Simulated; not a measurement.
# Ga: band structure with r2SCAN

Ga:

```
CELL_PARAMETERS angstrom
2.77842 0.00000 0.00000
0.00000 3.28161 0.00000
-1.34343 0.00000 3.99027
ATOMIC_POSITIONS crystal
Ga 0.13460 0.75000 0.77017
Ga 0.86540 0.25000 0.22983
```

This isn't the form of Ga at room conditions, which is orthorhombic.

```json
{"Program": "unnamed code", "Task": "band structure", "Functional": "r2SCAN", "Potentials or basis": "all-electron LAPW, scalar-relativistic", "Cutoff": "251 eV (chosen from the basis error)", "Basis error allowed": "0.001 eV/atom", "k mesh": "10 × 8 × 7", "Occupations": "fermi-dirac, width 0.05 eV", "Spin": "no spin polarisation"}
```

```json
{
 "Pressure": "-0.1 GPa",
 "Largest force": "0.054 eV/Å",
 "Band gap along the path": "none (metal or under the smearing width)"
}
```

Forces in eV/Å, atoms in the order of the input:
```
Ga  -0.014  0.000 -0.052
Ga   0.014  0.000  0.052
```

Stress tensor (GPa, compression positive):
```
 0.54  0.00 -0.41
 0.00 -0.70  0.00
-0.41  0.00 -0.13
```

Levels at the corners of the path, in eV from the Fermi level:
| point | band 18 | band 19 | band 20 | band 21 | band 22 | band 23 | band 24 | band 25 |
| --- | --- | --- | --- | --- | --- | --- | --- | --- |
| Γ | -15.15 | -11.98 | -2.30 | -1.36 | 1.87 | 6.00 | 9.70 | 10.88 |
| Y | -15.20 | -9.90 | -8.90 | 4.18 | 5.33 | 6.57 | 6.78 | 7.57 |
| H | -15.16 | -5.89 | -5.74 | -4.11 | 4.46 | 5.12 | 7.06 | 8.26 |
| C | -15.18 | -6.46 | -5.54 | -1.77 | 0.13 | 6.59 | 7.24 | 9.07 |
| E | -15.17 | -2.96 | -2.96 | -1.78 | -1.78 | 2.01 | 2.01 | 4.75 |
| M1 | -15.18 | -2.48 | -2.48 | -2.15 | -2.15 | 0.32 | 0.32 | 8.31 |
| A | -15.17 | -3.06 | -3.06 | -1.79 | -1.79 | 2.24 | 2.24 | 4.93 |
| X | -15.18 | -6.57 | -5.55 | -1.58 | 0.39 | 6.48 | 6.95 | 9.14 |

It took 23 s on 1 thread of Intel(R) Xeon(R) 6975P-C (Granite Rapids), on a shared host, peak memory 0.58 GiB.
